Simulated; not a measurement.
# Ta2N: a listed cell, distorted in several ways, part 2 of 2

A set of self-consistent runs on Ta2N under random distortions, swapped elements, distortions that keep the symmetry, to map its energy surface near the listed cell.

DFT PBE, scalar-relativistic, plane waves, PAW.

## (6) A random distortion, cell strained

What differs from the listed cell: strain xx, yy, zz, yz, xz, xy = +4.1, +4.4, +4.1, -0.5, -0.3, -0.5 %; atoms moved by 0.03 Å root mean square, at most 0.04 Å.

Contents of input.yaml:

```yaml
crystal:
  lattice:
    - [3.2408623711, -0.0143814202, -0.0084047261]
    - [-1.6328858607, 2.8217316397, -0.0092767227]
    - [-0.0131485707, -0.024349205, 5.071403719]
  atoms:
    - { symbol: Ta, position: [0.6686252094, 0.340462897, 0.7452684654] }
    - { symbol: Ta, position: [0.3368847445, 0.6566919545, 0.2519983858] }
    - { symbol: "N", position: [-0.0055118086, 0.002841439, 0.0027331488] }
basis:
  ecutwfc: 420
kpoints:
  mp_grid: { grid: [14, 14, 8] }
hamiltonian:
  xc: pbe
scf:
  occupations: { method: gaussian, width: 0.1 }
output:
  forces: true
  stress: true
  eigenvalues: true
```

Log (excerpt; [...] marks lines left out):

```text
Warning: RAYON_NUM_THREADS=1 ignored (pool sized by the plan → 1); use --threads N
[...]
Pseudopotentials: kind: paw
Pseudopotential: Ta, paw, valence charge 13, recommended cutoff 420 eV (normal), Ta.paw
Pseudopotential: N, paw, valence charge 5, recommended cutoff 420 eV (normal), N.paw
Functional definition: PBE
[...]
Crystal: 3 atoms, lattice volume = 46.257 Å³
Basis set: ecut = 420 eV, 919 PW (Γ), exchange–correlation on 48×48×72 points (8 copies of the dense FFT grid, shifted against one another)
Bands: 20, of which v1, the nominal top of the filled ones, is band 16 counted from 1 (15 counted from 0)
Symmetry: 1 space group operations
Space group: P1 (ITA 1), of the structure as read, at distance tolerance 3.6e-5 Å
k-points: 788 of 1568 (time reversal used)
[...]
SCF iter   6: F=-20250.379331 eV  HF=-20250.379331 eV  |F-HF|=5.55e-9  |Δ(HF+E_count)|=   9.74e-9  Δρ=3.64e-6  dr2=8.65e-9  ethr=3.23e-10  ⟨swp⟩=5.6  Hψ=60574  notcnv=0
[...]
SCF converged after 6 iterations
Free energy (F): -20250.379331 eV
[...]
E sigma→0 (E₀):  -20250.375966 eV
Entropy (-TS):   -0.006730 eV (-2.243 meV/atom)
Fermi energy:    17.062202 eV
[...]
--- Forces (eV/Å), atoms counted from 1 ---
  atom   1  Ta    -0.08863312    -0.03101842     0.57471269
  atom   2  Ta    -0.12295576     0.11277767    -0.38223290
  atom   3  N      0.21159143    -0.08176028    -0.19247890
[...]
--- Stress (GPa, compression-positive) ---
      -26.672807       0.641088       0.192316
        0.641088     -27.193423       0.976733
        0.192316       0.976733     -26.922306
  P = ⅓ Tr σ = -26.9295 GPa (-269.295 kbar)
--- Band table (eV; the first three rows and the last of 788) ---
  k-point 0: bands = ["-51.8495", "-51.8065", "-18.6006", "-18.1835", "-18.1681", "-18.0996", "-18.0836", "-17.9872", "0.3342", "9.4554", "11.5653", "11.6691", "12.1329", "16.4509", "16.8526", "16.9170", "17.1467", "17.3950", "17.4165", "17.9867"]
[...]
```

It took 45 s on 1 thread of an Arm CPU, shared host; peak memory 0.9 GiB.

## (7) A distortion that keeps the symmetry

What differs from the listed cell: strain xx, yy, zz, yz, xz, xy = +0.9, +0.9, -8.1, +0.0, +0.0, +0.0 %; atoms moved by 0.10 Å root mean square, at most 0.12 Å.

Contents of input.yaml:

```yaml
crystal:
  lattice:
    - [3.1395076005, 0.0, 0.0]
    - [-1.5697538002, 2.7188933374, 0.0]
    - [0.0, 0.0, 4.473241149]
  atoms:
    - { symbol: Ta, position: [0.6666666667, 0.3333333333, 0.7704385864] }
    - { symbol: Ta, position: [0.3333333333, 0.6666666667, 0.2295614136] }
    - { symbol: "N", position: [0.0, 0.0, 0.0] }
basis:
  ecutwfc: 420
kpoints:
  mp_grid: { grid: [15, 15, 10] }
hamiltonian:
  xc: pbe
scf:
  occupations: { method: gaussian, width: 0.1 }
output:
  forces: true
  stress: true
  eigenvalues: true
```

Log (excerpt; [...] marks lines left out):

```text
Warning: RAYON_NUM_THREADS=1 ignored (pool sized by the plan → 1); use --threads N
[...]
[... 4 set-up lines as earlier in the session ...]
[...]
Crystal: 3 atoms, lattice volume = 38.184 Å³
Basis set: ecut = 420 eV, 747 PW (Γ), exchange–correlation on 48×48×60 points (8 copies of the dense FFT grid, shifted against one another)
Bands: 20, of which v1, the nominal top of the filled ones, is band 16 counted from 1 (15 counted from 0)
[... 2 set-up lines as earlier in the session ...]
k-points: 238 of 2250
[...]
SCF iter   1: F=—  HF=-20250.181772 eV  |F-HF|=—  |Δ(HF+E_count)|=         —  Δρ=9.52e-3  dr2=4.22e-2  ethr=1.77e-3  ⟨swp⟩=5.5  Hψ=21897  notcnv=0
[...]
SCF iter   6: F=-20250.172245 eV  HF=-20250.172245 eV  |F-HF|=3.20e-10  |Δ(HF+E_count)|=   6.10e-8  Δρ=1.42e-5  dr2=3.40e-8  ethr=3.23e-10  ⟨swp⟩=5.3  Hψ=23831  notcnv=0
[...]
SCF converged after 6 iterations
Free energy (F): -20250.172245 eV
[...]
E sigma→0 (E₀):  -20250.170195 eV
Entropy (-TS):   -0.004101 eV (-1.367 meV/atom)
Fermi energy:    20.753077 eV
[...]
--- Forces (eV/Å), atoms counted from 1 ---
  atom   1  Ta     0.00000000     0.00000000    -4.11649159
  atom   2  Ta    -0.00000000    -0.00000000     4.11649159
  atom   3  N      0.00000000     0.00000000     0.00000000
[...]
--- Stress (GPa, compression-positive) ---
       27.013189       0.000000       0.000000
        0.000000      27.013189       0.000000
        0.000000      -0.000000      42.623721
  P = ⅓ Tr σ = 32.2167 GPa (322.167 kbar)
--- Band table (eV; the first three rows and the last of 238) ---
  k-point 0: bands = ["-47.3854", "-47.2038", "-14.7381", "-13.8804", "-13.8804", "-13.5953", "-13.5953", "-13.2239", "3.0448", "11.9249", "13.3109", "13.3109", "16.3035", "19.8470", "19.8470", "21.4574", "21.4574", "21.7545", "21.9247", "23.3170"]
[...]
```

It took 7 s on 1 thread of an Arm CPU, shared host; peak memory 0.41 GiB.

## (8) A distortion that keeps the symmetry

The change: strain xx, yy, zz, yz, xz, xy = -0.4, -0.4, +5.6, +0.0, +0.0, +0.0 %; atoms moved by 0.25 Å root mean square, at most 0.31 Å.

Contents of input.yaml:

```yaml
crystal:
  lattice:
    - [3.0999120021, 0.0, 0.0]
    - [-1.5499560011, 2.6846025433, 0.0]
    - [0.0, 0.0, 5.1417729214]
  atoms:
    - { symbol: Ta, position: [0.6666666667, 0.3333333333, 0.6824150339] }
    - { symbol: Ta, position: [0.3333333333, 0.6666666667, 0.3175849661] }
    - { symbol: "N", position: [0.0, 0.0, 0.0] }
basis:
  ecutwfc: 420
kpoints:
  mp_grid: { grid: [15, 15, 10] }
hamiltonian:
  xc: pbe
scf:
  occupations: { method: gaussian, width: 0.1 }
output:
  forces: true
  stress: true
  eigenvalues: true
```

Log (excerpt; [...] marks lines left out):

```text
Warning: RAYON_NUM_THREADS=1 ignored (pool sized by the plan → 1); use --threads N
[...]
[... 4 set-up lines as earlier in the session ...]
[...]
Crystal: 3 atoms, lattice volume = 42.790 Å³
Basis set: ecut = 420 eV, 833 PW (Γ), exchange–correlation on 48×48×72 points (8 copies of the dense FFT grid, shifted against one another)
Bands: 20, of which v1, the nominal top of the filled ones, is band 16 counted from 1 (15 counted from 0)
[... 1 set-up line as earlier in the session ...]
Space group: P-3m1 (ITA 164), of the structure as read, at distance tolerance 3.5e-5 Å
k-points: 238 of 2250
[...]
SCF iter   1: F=—  HF=-20248.534013 eV  |F-HF|=—  |Δ(HF+E_count)|=         —  Δρ=8.10e-3  dr2=3.41e-2  ethr=1.77e-3  ⟨swp⟩=5.3  Hψ=21594  notcnv=0
[...]
SCF iter   6: F=-20248.529542 eV  HF=-20248.529542 eV  |F-HF|=9.82e-11  |Δ(HF+E_count)|=   5.12e-7  Δρ=9.75e-6  dr2=4.41e-8  ethr=3.23e-10  ⟨swp⟩=6.5  Hψ=20937  notcnv=0
[...]
SCF converged after 6 iterations
Free energy (F): -20248.529542 eV
[...]
E sigma→0 (E₀):  -20248.526676 eV
Entropy (-TS):   -0.005731 eV (-1.910 meV/atom)
Fermi energy:    18.122272 eV
[...]
--- Forces (eV/Å), atoms counted from 1 ---
  atom   1  Ta     0.00000000    -0.00000000     7.51132098
  atom   2  Ta    -0.00000000     0.00000000    -7.51132098
  atom   3  N      0.00000000     0.00000000     0.00000000
[...]
--- Stress (GPa, compression-positive) ---
        6.571873      -0.000000       0.000000
        0.000000       6.571873      -0.000000
        0.000000      -0.000000      -4.176811
  P = ⅓ Tr σ = 2.9890 GPa (29.890 kbar)
--- Band table (eV; the first three rows and the last of 238) ---
  k-point 0: bands = ["-50.1441", "-49.8971", "-17.3318", "-16.5153", "-16.5153", "-16.1011", "-16.1011", "-15.9894", "2.6963", "11.4509", "12.4832", "15.4652", "15.4652", "16.3939", "17.0707", "17.0707", "17.7992", "17.7992", "19.4160", "20.5796"]
[...]
```

Run time: 7.4 s. Hardware: 1 thread of an Arm CPU, shared host; peak memory 0.42 GiB.

## (9) A distortion that keeps the symmetry

The change: strain xx, yy, zz, yz, xz, xy = +3.2, +3.2, -2.8, +0.0, +0.0, +0.0 %; atoms moved by 0.25 Å root mean square, at most 0.31 Å.

Contents of input.yaml:

```yaml
crystal:
  lattice:
    - [3.211757116, 0.0, 0.0]
    - [-1.605878558, 2.7814632533, 0.0]
    - [0.0, 0.0, 4.7323653886]
  atoms:
    - { symbol: Ta, position: [0.6666666667, 0.3333333333, 0.8081629661] }
    - { symbol: Ta, position: [0.3333333333, 0.6666666667, 0.1918370339] }
    - { symbol: "N", position: [0.0, 0.0, 0.0] }
basis:
  ecutwfc: 420
kpoints:
  mp_grid: { grid: [15, 15, 10] }
hamiltonian:
  xc: pbe
scf:
  occupations: { method: gaussian, width: 0.1 }
output:
  forces: true
  stress: true
  eigenvalues: true
```

Log (excerpt; [...] marks lines left out):

```text
Warning: RAYON_NUM_THREADS=1 ignored (pool sized by the plan → 1); use --threads N
[...]
[... 4 set-up lines as earlier in the session ...]
[...]
Crystal: 3 atoms, lattice volume = 42.276 Å³
Basis set: ecut = 420 eV, 843 PW (Γ), exchange–correlation on 48×48×64 points (8 copies of the dense FFT grid, shifted against one another)
Bands: 20, of which v1, the nominal top of the filled ones, is band 16 counted from 1 (15 counted from 0)
[... 2 set-up lines as earlier in the session ...]
k-points: 238 of 2250
[...]
SCF iter   1: F=—  HF=-20248.925864 eV  |F-HF|=—  |Δ(HF+E_count)|=         —  Δρ=9.55e-3  dr2=4.00e-2  ethr=1.77e-3  ⟨swp⟩=5.9  Hψ=22798  notcnv=0
[...]
SCF iter   7: F=-20248.918383 eV  HF=-20248.918383 eV  |F-HF|=2.58e-10  |Δ(HF+E_count)|=   4.88e-9  Δρ=3.11e-6  dr2=1.33e-9  ethr=3.23e-10  ⟨swp⟩=6.9  Hψ=21220  notcnv=0
[...]
SCF converged after 7 iterations
Free energy (F): -20248.918383 eV
[...]
E sigma→0 (E₀):  -20248.914099 eV
Entropy (-TS):   -0.008568 eV (-2.856 meV/atom)
Fermi energy:    18.505365 eV
[...]
--- Forces (eV/Å), atoms counted from 1 ---
  atom   1  Ta    -0.00000000    -0.00000000    -7.01802646
  atom   2  Ta     0.00000000     0.00000000     7.01802646
  atom   3  N     -0.00000000    -0.00000000     0.00000000
[...]
--- Stress (GPa, compression-positive) ---
       32.232805       0.000000       0.000000
        0.000000      32.232805      -0.000000
        0.000000      -0.000000      23.415683
  P = ⅓ Tr σ = 29.2938 GPa (292.938 kbar)
--- Band table (eV; the first three rows and the last of 238) ---
  k-point 0: bands = ["-49.8189", "-49.5478", "-17.1422", "-16.4292", "-16.4292", "-15.9736", "-15.9736", "-15.6662", "0.7243", "9.6253", "10.2836", "10.2836", "14.0992", "16.5602", "16.5602", "19.6491", "20.2148", "20.2148", "21.0547", "22.3882"]
[...]
```

Run time: 7.5 s. Hardware: 1 thread of an Arm CPU, shared host; peak memory 0.42 GiB.

## (10) All points side by side

What follows sums up all 2 parts.

```
step                                                case  energy (meV/atom)  pressure (GPa)  largest force (eV/Å)  gap on the mesh (eV)
                                listed cell, run earlier                  0            -1.3                  0.06                  0.00
   3  substitution of an element, cell strained: Ta → Nb                n/a            55.2                  5.87                  0.00
   4                     a change within the space group              +40.6            15.8                  0.70                  0.00
   5                a distortion that keeps the symmetry             +131.2           -19.6                  0.72                  0.00
   6                  a random distortion, cell strained            +178.9*           -26.9                  0.58                  0.00
   7                a distortion that keeps the symmetry             +247.5            32.2                  4.12                  0.00
   8                a distortion that keeps the symmetry             +795.4             3.0                  7.51                  0.00
   9                a distortion that keeps the symmetry             +666.2            29.3                  7.02                  0.00
```

Energies are counted from the listed cell, with the smearing taken to zero; a star marks another k mesh, which can shift energies by itself, so starred rows don't rank against the others. Other atoms or functionals have another zero of energy (n/a). A gap of 0.00 means none on the mesh at this level.

In words: At the listed geometry the pressure is -1.3 GPa and the largest force 0.06 eV/Å: not this functional's equilibrium. No comparable point lies below the listed cell. The costliest is step 8, at 795 meV/atom. Among the distorted cells of the listed formula and level the largest force, 7.51 eV/Å, comes in step 8, shared by 2 atoms. The distorted cells of the listed formula and level show no gap on the mesh. The runs treat Ta without spin-orbit coupling. Spin polarisation is off in the runs that give these values; a magnetic solution could lie lower.
